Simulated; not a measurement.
# MoSe2: lattice vibrations and screening

Aim: for MoSe2, relax the cell, tighten the relaxation for response calculations and get the zone-centre modes.

The COD entry's cell or inner coordinates are ideal or old and differ from later refinements, so a difference from it is no clean test against experiment.

Method: DFT PBE+D3(BJ), scalar-relativistic, plane waves, PAW.

### 1 The starting structure

The structure is hexagonal, space group P6_3/mmc (No. 194). Conventional cell: a = 3.288 Å, b = 3.288 Å, c = 12.900 Å, α = 90.00°, β = 90.00°, γ = 120.00°. Around Mo (site symmetry -6m2) lie 6 Se at 2.49 Å. Se (site symmetry 3m) is surrounded by 3 Mo at 2.49 Å.

Coordinates:

```cif
data_structure
_symmetry_space_group_name_H-M 'P 1'
_symmetry_Int_Tables_number 1
_cell_length_a 3.2880
_cell_length_b 3.2880
_cell_length_c 12.9000
_cell_angle_alpha 90.000
_cell_angle_beta 90.000
_cell_angle_gamma 120.000
_cell_volume 120.78
loop_
_atom_site_label
_atom_site_type_symbol
_atom_site_fract_x
_atom_site_fract_y
_atom_site_fract_z
_atom_site_occupancy
Mo1 Mo 0.33333 0.66667 0.25000 1
Mo2 Mo 0.66667 0.33333 0.75000 1
Se1 Se 0.33333 0.66667 0.62500 1
Se2 Se 0.66667 0.33333 0.12500 1
Se3 Se 0.33333 0.66667 0.87500 1
Se4 Se 0.66667 0.33333 0.37500 1
```

Source of the structure: the Crystallography Open Database.

(A quick probe on a coarse mesh, which set the mesh and smearing, is not shown.)

### 3 A loose first relaxation

input.yaml reads:

```yaml
crystal:
  lattice:
    - [3.288, 0.0, 0.0]
    - [-1.644, 2.8474915276, 0.0]
    - [0.0, 0.0, 12.9]
  atoms:
    - { symbol: Mo, position: [0.3333333333, 0.6666666667, 0.25] }
    - { symbol: Mo, position: [0.6666666667, 0.3333333333, 0.75] }
    - { symbol: Se, position: [0.3333333333, 0.6666666667, 0.625] }
    - { symbol: Se, position: [0.6666666667, 0.3333333333, 0.125] }
    - { symbol: Se, position: [0.3333333333, 0.6666666667, 0.875] }
    - { symbol: Se, position: [0.6666666667, 0.3333333333, 0.375] }
basis:
  ecutwfc: 420
kpoints:
  mp_grid: { grid: [9, 9, 2] }
hamiltonian:
  xc: pbe
  dispersion: d3bj
scf:
  occupations: { method: gaussian, width: 0.1 }
output:
  forces: true
  stress: true
  eigenvalues: true
relax:
  adjacent_minimum: "off"
  f_tol: 0.05
  max_steps: 80
  cell: { stress_tol: 0.5 }
```

Started as:

```console
> dft run input.yaml --threads 1 --pin off --max-ram 2560MiB --backend cpu --events-out ev --progress --plain --runs-dir out
```

Further runs follow: relaxing cell and atoms; relaxing to 0.001 eV/Å; zone-centre modes.

Before running it: what results should come out? Wanted: relaxed cell; volume; optical modes at Γ; ε∞, principal values; ε0 with the ions free; mean Born charges; LO modes for q along x.

As calculated:

| quantity | value |
| --- | --- |
| relaxed cell | a = 3.277 Å, b = 3.277 Å, c = 12.893 Å, α = 90.00°, β = 90.00°, γ = 120.00° |
| space group (0.01 Å) | P6_3/mmc (No. 194) |
| volume | 19.98 Å³/atom |
| optical modes at Γ (without the LO field) | 26 to 351 cm⁻¹ |
| ε∞, principal values | 8.27, 16.80, 16.80 |
| ε0 with the ions free | 8.4, 17.4, 17.4 |
| mean Born charges | Mo -1.54, Se +0.77 e |
| LO modes for q along x | 286 cm⁻¹ |

What this shows: The relaxed volume is 0.7 % smaller than at the start. The start is a reported cell, which holds thermal expansion that this zero-temperature run lacks. A measured lattice constant a of MoSe2 is 3.288 Å (a printed reference work, data compilation); the calculated 3.277 Å misses it by -0.3 %. Against the measured lattice constant c of MoSe2, 12.93 Å (quoted in “Pressure coefficients for direct optical transitions in MoS2, MoSe2, WS2, and WSe2 crystals and semiconductor to metal transitions”, 2016, pmc:4877596), the calculated 12.893 Å is off by -0.3 %. That is the cell relaxed with PBE+D3(BJ), without thermal expansion or zero-point motion. All optical modes at Γ are real, so no distortion that keeps the cell lowers the energy to second order; that says nothing of other wave vectors. Of the static screening, 3 % comes from the ions' motion. Measured lines, each beside the nearest calculated frequency (matched by position alone): 286 measured, 286 calculated cm⁻¹; the first is 286.1 cm⁻¹ (300 K; “Molecular beam epitaxial growth of MoSe2 on graphite, CaF2 and graphene”, 2014, arxiv:1412.5728). The compound has a measured gap of 1.08 eV (300 K; quoted in “Molecular beam epitaxial growth of MoSe2 on graphite, CaF2 and graphene”, 2014, arxiv:1412.5728); with open d or f shells and no spin polarisation, the metallic result here does not describe the real solid.

These are semilocal Kohn-Sham gaps, which aren't the measured quantity. Such gaps usually fall short of the measured ones.

**Sources of the measured values.**

For the layered 2H phase, a pair-distribution-function refinement of powder at room temperature gives $a = 3.2875$ Å and $c = 12.9255$ Å [6]. Rietveld refinement of commercial platelets gives $a = 3.285 \pm 0.003$ Å, $c = 12.921 \pm 0.003$ Å and a cell volume of $120.8 \pm 0.2$ Å$^3$ [4], in agreement to within about 0.1 %. An earlier experimental $c$ of 12.93 Å is quoted in [5]. Layer spacings read from electron micrographs are coarser: about 0.64 nm in powder [10], 0.65 nm in a nine-layer film on graphite [11] and 6.7 Å in a few-layer film [8], against roughly 6.5 Å from half of $c$. The indirect gap of a bulk crystal at room temperature is $1.137 \pm 0.001$ eV from photoluminescence and $1.16 \pm 0.02$ eV from a Tauc analysis of absorbance, a difference that the source ascribes to a Stokes shift [1]; it is, however, no larger than about one Tauc uncertainty. The direct A transition at K lies at 1.56 eV at 295 K in photoreflectance [3]. Exciton binding and electron–phonon coupling both place this transition below the static single-particle gap at K. Under hydrostatic pressure the A and B transitions rise by $2.3 \pm 0.1$ and $4.0 \pm 0.1$ meV/kbar [5]. Soft-X-ray photoemission at 14 K, with a resolution of roughly 0.1 eV, shows the top valence bands split by 190 meV at H, which the source takes as the spin–orbit splitting, and by 230 meV at K, where interlayer interaction also contributes [7].

Raman shifts of platelets, fitted linearly up to 7 GPa, increase by $1.68 \pm 0.08$ ($E_{1g}$), $1.3 \pm 0.2$ ($E_{2g}^1$) and $2.9 \pm 0.1$ cm$^{-1}$/GPa ($A_{1g}$) [4]. Metallization pressures spread widely. Infrared transmittance of a crystal in KBr gives an extrapolated indirect gap of 0.4 eV at 20.2 GPa and closure near 40 GPa, without a structural transition [2]; resistivity from the same study, in cubic BN, is quoted as showing metallization complete near 40 GPa [10]. Powder becomes metallic at about 26.1 GPa without a pressure medium and 29.4 GPa in helium [10], while an earlier Raman study in NaCl is quoted at about 18 GPa [10]. The criteria differ (gap extrapolation, transport, changes in Raman spectra), as do the stress conditions, and both may contribute to the spread. In core-level photoemission, a powder electrode has Mo $3d_{5/2}$ at 229.1 eV, Mo $3d_{3/2}$ at 232.2 eV and Se $3d_{5/2}$ at 54.6 eV [9]. The resulting Mo–Se $3d_{5/2}$ separation of 174.5 eV, which is free of the energy reference, matches the 174.4 eV of a slightly Se-poor film on sapphire [8]. Muon spin rotation on samples with dilute intrinsic defects finds a local field saturating near 310 mT at low temperature, interpreted as long-range static magnetic order [6]; this is unusual for a compound generally known as non-magnetic, and is no test of a calculation on the defect-free crystal.

Sources

[1] "Raman Scattering with infrared excitation resonant with MoSe$_2$ indirect band gap" (2022, arXiv:2208.02505)
[2] "Pressure induced metallization with absence of structural transition in layered molybdenum diselenide" (2015, doi:10.1038/ncomms8312)
[3] "Photoacoustic and modulated reflectance studies of indirect and direct band gap in van der Waals crystals" (2017, doi:10.1038/s41598-017-15763-1)
[4] "Mn-Intercalated MoSe$_2$ under pressure: electronic structure and vibrational characterization of a dilute magnetic semiconductor" (2019, arXiv:1906.09923)
[5] "Pressure coefficients for direct optical transitions in MoS2, MoSe2, WS2, and WSe2 crystals and semiconductor to metal transitions" (2016, doi:10.1038/srep26663)
[6] "Magnetism in Semiconducting Molybdenum Dichalcogenides" (2017, arXiv:1711.05392)
[7] "k-dependent proximity-induced modulation of spin-orbit interaction in MoSe2 interfaced with amorphous Pb" (2023, arXiv:2310.11317)
[8] "Structural and Electrical Properties of MoTe$_2$ and MoSe$_2$ Grown by Molecular Beam Epitaxy" (2016, arXiv:1603.02656)
[9] "Molybdenum dichalcogenide cathodes for aluminium-ion batteries" (2019, arXiv:1912.10607)
[10] "Pressure-induced metallization in MoSe2 under different pressure conditions" (2019, doi:10.1039/c8ra09441a)
[11] "Molecular beam epitaxial growth of MoSe2 on graphite, CaF2 and graphene" (2014, arXiv:1412.5728)

From “Molecular beam epitaxial growth of MoSe2 on graphite, CaF2 and graphene”, 2014, arxiv:1412.5728, for a bulk crystal of MoSe2 at 300 K: Raman line 286.1 cm⁻¹; band gap 1.08 eV.

From a printed reference work, data compilation, for a bulk crystal of MoSe2: lattice constant a 3.288 Å.

“Pressure coefficients for direct optical transitions in MoS2, MoSe2, WS2, and WSe2 crystals and semiconductor to metal transitions”, 2016, pmc:4877596 quotes, for a bulk crystal of MoSe2: lattice constant c 12.93 Å.

Wall times: PBE+D3(BJ) single point (6 atoms), 4.3 s on one thread of Intel Xeon Platinum 8375C (Ice Lake); PBE+D3(BJ) cell relaxation (3 runs, 6 atoms), 10 to 37 s each on one thread of Intel Xeon Platinum 8375C (Ice Lake); PBE+D3(BJ) phonon run, 3.7 min on one thread of Intel Xeon at 2.7 GHz. Each time covers all that its run computed. The hosts were shared with other jobs. The program was a development build.
